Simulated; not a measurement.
## YTe (Fm-3m)

Computed with an electronic-structure code, DFT PBEsol, scalar-relativistic, plane waves, PAW.

Plane waves to 420 eV, a k mesh through Γ of 12×12×12 on the computed 2-atom cell and Gaussian smearing (0.10 eV); no spin polarisation.

The structure is relaxed at this level of theory with its symmetry kept. Whether it is the stable form of this composition wasn't checked.

```cif
data_structure
_symmetry_space_group_name_H-M 'Fm-3m'
_symmetry_Int_Tables_number 225
_cell_length_a 6.0796
_cell_length_b 6.0796
_cell_length_c 6.0796
_cell_angle_alpha 90.000
_cell_angle_beta 90.000
_cell_angle_gamma 90.000
_cell_volume 224.71
loop_
_atom_site_label
_atom_site_type_symbol
_atom_site_symmetry_multiplicity
_atom_site_Wyckoff_symbol
_atom_site_fract_x
_atom_site_fract_y
_atom_site_fract_z
_atom_site_occupancy
Y1 Y 4 a 0.00000 0.00000 0.00000 1
Te1 Te 4 b 0.50000 0.00000 0.00000 1
```

| Quantity | Value |
| --- | --- |
| Space group | Fm-3m (No. 225) |
| Volume per atom | 28.09 Å³ |
| Formation energy from the elements' standard states (uncorrected) | -1.380 eV/atom |
| Kohn–Sham band gap | none (metal) |
| Density of states at the Fermi level | 1.15 states/eV per cell |
| Löwdin character within 0.5 eV of the Fermi level | Y 4d 82 %, Te 5p 8 %, unprojected 6 % |
| Bulk modulus | 69 GPa |
| Its pressure derivative | 4.3 |
| Bader charges (e) | Y (1 in the cell) 1.50, Te (1 in the cell) -1.50 |

Spin-orbit coupling is left out, which matters for the bands of heavy elements.

Run times: 11 of the runs behind this (inputs of 2 to 3 atoms) needed 1.7 to 19 s of wall time each (median 3.2 s), on 1 to 4 threads of Arm Neoverse V2 (where recorded). For example: PBEsol single point (8 runs), 3 to 19 s each on one thread; PBEsol cell relaxation, 15 s on one thread. Each time covers all that its run computed. Some hosts were shared, so the times are rough. The program was a development build.
